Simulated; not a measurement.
**K3Sb: field gradients at two levels of theory**

Cell: a COD entry whose atoms were relaxed with PBE, the cell held.

```
CELL_PARAMETERS angstrom
6.02500 0.00000 0.00000
-3.01250 5.21780 0.00000
0.00000 0.00000 10.69300
ATOMIC_POSITIONS crystal
K 0.00000 0.00000 0.25000
K 0.00000 0.00000 0.75000
K 0.33333 0.66667 0.58240
K 0.66667 0.33333 0.08240
K 0.33333 0.66667 0.91760
K 0.66667 0.33333 0.41760
Sb 0.33333 0.66667 0.25000
Sb 0.66667 0.33333 0.75000
```

Atoms are numbered from 1 in the order listed; like atoms form one site, named after its first atom.

First run. All values are calculated (DFT, PBE, plane waves and PAW, scalar-relativistic, 420 eV cutoff, Γ-centred 7×7×3 k-points, Fermi–Dirac smearing 0.01 eV), not measured.

```csv
site,atom,V_zz (10²¹ V/m²),η
K1,1,3.77,0.00
K3,3,-1.17,0.00
Sb,7,2.72,0.00
```

Second run. The same atoms and settings, except that the functional is r2SCAN and the cutoff is 500 eV.

Task: Given the first result, estimate the second.

Result: 

| site | atom | V_zz | η | change of V_zz |
| --- | --- | --- | --- | --- |
| K1 | 1 | 4.05 | 0.00 | +0.28 |
| K3 | 3 | -1.26 | 0.00 | -0.09 |
| Sb | 7 | 2.88 | 0.00 | +0.16 |

The largest change of V_zz is on K1, from 3.77 to 4.05. In per cent, |V_zz| changes by +7 to +8 on K, +6 on Sb (all sites that start above 0.5).

Without spin–orbit coupling (the program notes it for Sb) the gradients can shift by some per cent, and by up to a factor of two, as the program warns. With these PAW files V_zz is typically within 2 to 3 % of all-electron values, but misses above 10 % occur on Sb.
For the first run: With a gap of 0.5 eV on this mesh, the gradients can still move by some per cent as the k-mesh gets denser.

Run times: of two timed runs behind this (inputs of 8 atoms), the shorter needed 26 s of wall time and the longer 40 s, on one thread of Arm Neoverse V2. Launch command: `dft run input.yaml --threads 1 --pin off --max-ram 3072MiB --backend cpu --events-out ev --progress --plain --runs-dir out`. The hosts were shared, so the times are rough. The program was a development build.
